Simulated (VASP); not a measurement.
The system is ZrGeSb.

```
Sb Zr Ge
1.0
     3.82163    0.00000    0.00000
     0.00000    3.82163    0.00000
     0.00000    0.00000    8.71515
Sb Zr Ge
2 2 2
Direct
  0.00000 0.50000 0.38833
  0.50000 0.00000 0.61167
  0.00000 0.50000 0.75059
  0.50000 0.00000 0.24941
  0.00000 0.00000 0.00000
  0.50000 0.50000 0.00000
```

The cell comes from a database or a generator and needn't be the stable form of this composition.

| Property | Result |
| --- | --- |
| Program | VASP 6.6.1 |
| Task | single point |
| Functional | PBE |
| Potentials or basis | VASP PAW PBE potentials, release 64 (Sb, Zr_sv, Ge_d) |
| Cutoff | 520 eV |
| k mesh | 7 × 7 × 3 |
| Occupations | fermi-dirac, width 0.05 eV |
| Spin | no spin polarisation |

On this cell: pressure 0.9 GPa; largest force 0.037 eV/Å; band gap on the k mesh none (metal or under the smearing width).

The same run follows on a disturbed copy (atoms moved at random, drawn with an rms of 0.05 Å):

```
Sb Zr Ge
1.0
     3.82163    0.00000    0.00000
     0.00000    3.82163    0.00000
     0.00000    0.00000    8.71515
Sb Zr Ge
2 2 2
Direct
  0.99416 0.50523 0.38332
  0.49821 0.99410 0.61178
  0.99959 0.50135 0.75162
  0.49429 0.01160 0.24534
  0.99451 0.99275 0.99634
  0.48855 0.49828 0.00084
```

Problem. What changes?

Solution. The energy (extrapolated to zero smearing) moves by +5.2 meV/atom; pressure 1.1 GPa; largest force 0.482 eV/Å; band gap on the k mesh none (metal or under the smearing width).

Forces in eV/Å, atoms in the order of the input:
```
Sb   0.031  0.121  0.229
Sb   0.009  0.226 -0.161
Zr  -0.140 -0.179 -0.336
Zr   0.011 -0.377  0.301
Ge  -0.058  0.166  0.109
Ge   0.147  0.043 -0.142
```

Stress tensor (GPa, compression positive):
```
 1.42 -0.02  0.09
-0.02  1.75 -0.07
 0.09 -0.07  0.27
```

Of two timed runs behind this (PBE single point; inputs of 6 atoms), the shorter needed 2.9 min of wall time and the longer 9.1 min, on one MPI rank of AMD EPYC 7R13 (Zen 3). Launch command: `mpirun -np 1 vasp_std > vasp.out`. The hosts were shared with other jobs, which can slow a run.
